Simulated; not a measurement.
**Y2Ti2O7: a ladder of calculations**

Cell of run 1: a refined structure from the COD, atoms as given.

Space group Fd-3m:1 (No. 227); a = 10.0986 Å.

| site | Wyckoff | site symmetry | x | y | z |
| --- | --- | --- | --- | --- | --- |
| Y | 16d | .-3m | 0.1250 | 0.1250 | 0.6250 |
| Ti | 16c | .-3m | 0.6250 | 0.6250 | 0.1250 |
| O9 | 48f | 2.mm | 0.9503 | 0.7500 | 0.2500 |
| O21 | 8b | -43m | 0.0000 | 0.0000 | 0.5000 |

One atom of each set is listed; the run and its k-mesh use a cell of 22 atoms with edges of 7.14, 7.14, 7.14 Å.

Relaxed positions (PBE, cell held):

Y (0.1250, 0.1250, 0.6250)
Ti (0.6250, 0.6250, 0.1250)
O9 (0.9552, 0.7500, 0.2500)
O21 (0.0000, 0.0000, 0.5000)

All runs are DFT with the program (plane waves and PAW, scalar-relativistic unless spin–orbit coupling is named, Γ-centred meshes, Fermi–Dirac smearing where given) in this cell.

Run 1: PBE, atoms as given; 420 eV, 4×4×4 k-points, smearing 0.02 eV.
Run 2: PBE, atoms relaxed; 420 eV, 4×4×4 k-points, smearing 0.02 eV.
Run 3: r2SCAN, at the relaxed atoms; 500 eV, 4×4×4 k-points, smearing 0.02 eV.

| run | Y V_zz (η) | Ti V_zz (η) | O9 V_zz (η) |
| --- | --- | --- | --- |
| 1 | -13.60 (0.00) | 3.38 (0.00) | 0.94 (0.11) |
| 2 | ? | ? | ? |
| 3 | -13.24 (0.00) | 4.48 (0.00) | 1.12 (0.99) |

V_zz in 10²¹ V/m²; 3 of the 4 sets of like atoms are followed.

Q: Estimate the row of run 2.

A: Y: -12.98 (0.00); Ti: 4.58 (0.00); O9: 1.06 (0.77). It lies nearest to run 3, from whose tensors on these sites it differs by 0.26 at most (largest principal value of the difference, on Y). Taken one at a time, the positions of the atoms (as given or relaxed) move the tensors on these sites by up to 1.20 (largest principal value of the change, on Ti), the functional (r2SCAN with its higher cutoff) by 0.26 (Y).

Without spin–orbit coupling (the program notes it for Y) the gradients can shift by some per cent, and by up to a factor of two, as the program warns. In run 1 the atoms aren't at the calculated equilibrium (largest force 0.72 eV/Å).

Cost: 3 timed runs behind this (inputs of 22 atoms) took 12 to 26 s of wall time each, on one thread of Intel Xeon 6975P-C (Granite Rapids). Launch command: `dft run input.yaml --threads 1 --pin off --max-ram 2560MiB --backend cpu --events-out ev --progress --plain --runs-dir out`. The hosts were shared, so the times are rough. The program was a development build.
